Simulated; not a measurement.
# CaZn2P2 (P-3m1)

Level of theory: DFT LDA, scalar-relativistic, plane waves, PAW.

Plane waves to 420 eV, a k mesh through Γ of 12×12×4 on the computed 5-atom cell and Gaussian smearing (0.02 eV); no spin polarisation.

The structure is relaxed at this level of theory with its symmetry kept. Whether it is the stable form of this composition wasn't checked.

```cif
data_structure
_symmetry_space_group_name_H-M 'P-3m1'
_symmetry_Int_Tables_number 164
_cell_length_a 3.9402
_cell_length_b 3.9402
_cell_length_c 6.6425
_cell_angle_alpha 90.000
_cell_angle_beta 90.000
_cell_angle_gamma 120.000
_cell_volume 89.31
loop_
_atom_site_label
_atom_site_type_symbol
_atom_site_symmetry_multiplicity
_atom_site_Wyckoff_symbol
_atom_site_fract_x
_atom_site_fract_y
_atom_site_fract_z
_atom_site_occupancy
Ca1 Ca 1 a 0.00000 0.00000 0.00000 1
Zn1 Zn 2 d 0.33333 0.66667 0.63398 1
P1 P 2 d 0.33333 0.66667 0.26100 1
```

(1) Formation energy from the elements' standard states (uncorrected)?

(2) Kohn–Sham band gap?

(3) Löwdin character of the top 1 eV of the valence band?

(4) Electron masses at the edge by Cartesian direction of the standard setting (m_e; degenerate bands sorted by energy; no spin-orbit coupling)?

(5) Hole masses at the edge by Cartesian direction of the standard setting (m_e; degenerate bands sorted by energy; no spin-orbit coupling)?

(6) Bulk modulus?

(7) Its pressure derivative?

(8) Electronic dielectric constant xx, yy, zz of the standard setting (independent particles)?

(9) Bader charges (e)?

## Answers

(1) -0.749 eV/atom.

(2) 0.64 eV, indirect from Γ to M.

(3) P 3p 85 %, unprojected 8 %.

(4) x: 0.13; y: 1.2; z: 1.3.

(5) x: 0.40, 0.10; y: 0.39, 0.10; z: 0.52, 0.52.

(6) 80 GPa.

(7) 4.2.

(8) 12.5, 12.5, 12.9.

(9) Ca (1 in the cell) 1.32, Zn (2 in the cell) 0.48, P (2 in the cell) -1.14.

Cost: 12 runs of about 16 core-minutes in all, on Arm Neoverse V1 (shared hosts).